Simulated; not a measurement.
TiSe2:

```
Se Ti
1.0
     3.53600    0.00000    0.00000
    -1.76800    3.06227    0.00000
     0.00000    0.00000    6.00400
Se Ti
2 1
Cartesian
  1.7680 1.0208 4.4718
  0.0000 2.0415 1.5322
  0.0000 0.0000 0.0000
```

```yaml
Program: an electronic-structure code
Task: relaxation of cell and atoms
Functional: RPBE
Potentials_or_basis: built-in PAW
Cutoff: "420 eV (not typed: the program's choice for these potentials)"
k_mesh: 9 × 9 × 5
Occupations: fermi-dirac, width 0.05 eV
Spin: no spin polarisation
```

At the start: volume 21.67 Å³/atom.

**Question.** How do energy, volume and symmetry change on relaxing?

**Answer.** It ends after 17 steps and the volume is 30.71 Å³/atom (+41.7 %); space group P-3m1 (No. 164, to 0.05 Å).

Step by step:
```tsv
step	energy change (eV)	largest force (eV/Å)	volume (Å³)
1	0.0000	0.1502	65.01
2	-0.0794	0.0784	71.49
3	-0.1159	0.0449	74.03
4	-0.1342	0.0577	76.82
5	-0.1366	0.0242	78.41
6	-0.1368	0.0024	78.23
7	-0.1492	0.0030	78.23
8	-0.1584	0.0006	80.57
9	-0.1662	0.0319	83.78
10	-0.1687	0.0039	86.51
11	-0.1687	0.0071	87.14
12	-0.1710	0.0067	87.14
13	-0.1718	0.0023	88.39
14	-0.1722	0.0439	91.25
15	-0.1723	0.0129	92.01
16	-0.1724	0.0011	92.12
17	-0.1727	0.0012	92.12
```

Final structure:
```cif
data_structure
_symmetry_space_group_name_H-M 'P 1'
_symmetry_Int_Tables_number 1
_cell_length_a 3.5862
_cell_length_b 3.5862
_cell_length_c 8.2713
_cell_angle_alpha 90.000
_cell_angle_beta 90.000
_cell_angle_gamma 120.000
_cell_volume 92.12
loop_
_atom_site_label
_atom_site_type_symbol
_atom_site_fract_x
_atom_site_fract_y
_atom_site_fract_z
_atom_site_occupancy
Se1 Se 0.66667 0.33333 0.81274 1
Se2 Se 0.33333 0.66667 0.18726 1
Ti1 Ti 0.00000 0.00000 0.00000 1
```

Caveat: the volume moved by over 15 %; the plane-wave basis is chosen anew once the cell has moved, so the energies of steps on either side of that aren't comparable; this functional lacks dispersion, which binds the layers, so the pressure and a relaxed spacing across them are unreliable, and here the layers came unbound; the volume moved by +42 % from the deposited cell, more than functionals usually miss; the PAW data sets come from PBE, with cores solved anew for the run's functional, which leaves a small shift of forces and pressure.

Timing: the RPBE cell relaxation behind this (3 atoms in its input) took 1.8 min of wall time on 2 threads of Intel Xeon at 2.5 GHz (Skylake/Cascade Lake), with a peak memory of 0.48 GiB. Launch command: `dft run input.yaml --threads 2 --pin off --max-ram 5632MiB --backend cpu --events-out ev --progress --plain --runs-dir out`. The host was shared, so the time is rough. The program was a development build.
